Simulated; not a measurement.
**AlAu, a database entry at a rescaled volume**

```
CELL_PARAMETERS angstrom
6.50288 0.00000 0.00000
0.00000 3.38221 0.00000
-0.35206 0.00000 6.41763
ATOMIC_POSITIONS crystal
Al 0.31800 0.25000 0.92110
Al 0.68200 0.75000 0.07890
Au 0.47370 0.25000 0.30920
Au 0.52630 0.75000 0.69080
Au 0.00760 0.25000 0.18710
Au 0.99240 0.75000 0.81290
Al 0.82150 0.25000 0.54920
Al 0.17850 0.75000 0.45080
```

Level: PBEsol, no spin polarisation; 420 eV; 5×8×5 Γ-centred mesh; fermi-dirac occupations (width 0.1 eV); the program, fixed geometry.

**Electronic structure.** It is a metal, with about 1.9 states/eV a cell as the mean within 0.25 eV of the Fermi level, mostly Al p (50 %), Al s (18 %) and Au d (12 %).
**Formation energy.** -0.41 eV an atom against the elements' usual phases (free molecules for gases, crystals otherwise, with no correction for O₂ or N₂), so it is bound against them; other compounds may still compete. Relaxing would lower it.
**Stress.** The pressure is -5.0 GPa (compression positive), so with the atoms held at these fractions the cell would first shrink. The principal stresses -6.3, -5.1, -3.7 GPa differ, so its shape would change too.
**Forces.** The largest is on Al7 (and as large on other atoms): 0.18 eV/Å, components (-0.11, 0.00, -0.14). It makes 139° with the line to a nearest neighbour, Au6 at 2.60 Å, pointing away from it.
**Charges.** Bader charges in e: Al +1.66 to +1.72, Au -1.69. In the mean Al gives up most and Au takes most.

Origin: a database entry at a rescaled volume.

Time and hardware: the run behind this (8 atoms in its input) took 81 s (wall time) on one thread (processor not recorded). The program was a development build.
